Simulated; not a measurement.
Density of states of AlIn2N3 (Cmc2_1, a = 10.187 Å, b = 5.863 Å, c = 5.445 Å, α = 90.00°, β = 90.00°, γ = 90.00°), in states per eV and primitive cell, averaged over bins of 0.3 eV. Theory: DFT PBEsol, scalar-relativistic, plane waves, PAW.

Settings: cutoff 420 eV, Γ-centred mesh 6×6×6 on the computed 12-atom cell, Gaussian smearing of 0.02 eV; no spin polarisation.

The cell is relaxed at this level. The states (both spins) are summed by tetrahedra on a 9×9×9 mesh at the self-consistent density. Energies are bin centres; the table starts no lower than −8 eV and ends at 6 eV, or lower where the solved bands end.

The gap is 0.95 eV at this level, with the zero inside it.

```tsv
E − E_F (eV)	total	N 2p	In 5p	In 5s	N 2s
-6.10	0.36	0.19	0.05	0.07	0.00
-5.80	5.82	3.22	0.57	1.13	0.12
-5.50	7.69	4.30	0.60	1.57	0.26
-5.20	8.48	4.66	0.64	2.01	0.42
-4.90	4.49	2.57	0.36	0.85	0.27
-4.60	3.89	2.27	0.37	0.46	0.32
-4.30	3.25	1.92	0.36	0.25	0.29
-4.00	3.99	2.49	0.55	0.27	0.20
-3.70	5.20	3.35	0.72	0.35	0.22
-3.40	4.14	2.78	0.54	0.23	0.13
-3.10	6.18	4.29	0.76	0.23	0.19
-2.80	6.06	4.38	0.73	0.19	0.14
-2.50	7.68	5.75	0.89	0.20	0.13
-2.20	8.95	6.94	0.96	0.17	0.12
-1.90	9.06	7.25	0.92	0.14	0.09
-1.60	10.03	8.25	0.93	0.13	0.10
-1.30	10.69	9.04	0.97	0.10	0.06
-1.00	9.02	7.84	0.70	0.05	0.04
-0.70	4.85	4.38	0.24	0.01	0.01
-0.40	0.16	0.15	0.00	0.00	0.00
-0.10	0.00	0.00	0.00	0.00	0.00
0.20	0.00	0.00	0.00	0.00	0.00
0.50	0.00	0.00	0.00	0.00	0.00
0.80	0.04	0.01	0.00	0.01	0.01
1.10	0.11	0.03	0.01	0.03	0.03
1.40	0.19	0.06	0.02	0.05	0.05
1.70	0.31	0.10	0.04	0.07	0.08
2.00	0.46	0.16	0.07	0.09	0.11
2.30	0.68	0.23	0.11	0.13	0.16
2.60	1.01	0.33	0.19	0.19	0.23
2.90	1.74	0.52	0.36	0.33	0.39
3.20	2.47	0.59	0.57	0.52	0.52
3.50	4.03	0.91	0.98	0.86	0.79
3.80	4.23	0.93	1.06	0.93	0.75
4.10	3.70	0.86	0.94	0.76	0.61
4.40	4.09	0.85	1.17	0.83	0.55
4.70	5.17	1.03	1.56	0.96	0.69
5.00	5.05	0.97	1.78	0.63	0.54
5.30	4.89	1.03	1.77	0.52	0.41
5.60	3.53	0.87	1.08	0.69	0.19
```

The columns after the total are the main Löwdin projections on the occupied valence shells of the potentials; 3 others are left out. The rest of the total lies in those, in shells that are empty in the free atom, which aren't projected, and between the atoms.

Whether AlIn2N3 exists in this form wasn't checked.

Cost: 1 run of about 5 core-minutes, on Arm Neoverse V2 (shared hosts).